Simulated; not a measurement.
## Al₃Cu: zone-centre modes under pressure

Al₃Cu, P4/mmm, a = 2.810 Å, c = 7.645 Å. The structure is a Materials Project entry; whether it is the stable form wasn't checked. The program: PBE, PAW, 420 eV, Γ-centred 16×16×6 mesh on 4 atoms, Fermi-Dirac smearing 0.15 eV; no spin polarisation. Cell and atoms are relaxed at each pressure with the symmetry kept; optical modes at Γ by linear response, in cm⁻¹, matched by rank (the highest 3 distinct ones).

```tsv
P (GPa)	V (Å³/atom)	ω1	ω2	ω3
0	15.086	194.8	238.0	285.6
8	14.022	226.5	270.2	331.0
25	12.600	?	?	?
```

**Question.** Get each mode's Grüneisen parameter γ = −d ln ω/d ln V from the other rows and predict the missing frequencies.

**Answer.** ln(V/V0) = 0.0000, -0.0731, -0.1801; a line through ln(ω/ω0) of the 2 known rows gives ω1: γ = 2.063, predicted 282.5, computed 277.5; ω2: γ = 1.736, predicted 325.4, computed 322.0; ω3: γ = 2.018, predicted 410.8, computed 400.8. The worst miss is 2.5 %: γ isn't constant over this range. In a metal these frequencies hang on the mesh and smearing.

Cost: 3 timed runs behind this (PBE phonon) took 63 s to 2.1 min of wall time each, on one thread of AMD EPYC 9R45 (Zen 5) or Intel Xeon 6975P-C (Granite Rapids). The hosts were shared, so the times are rough. The program was a development build.
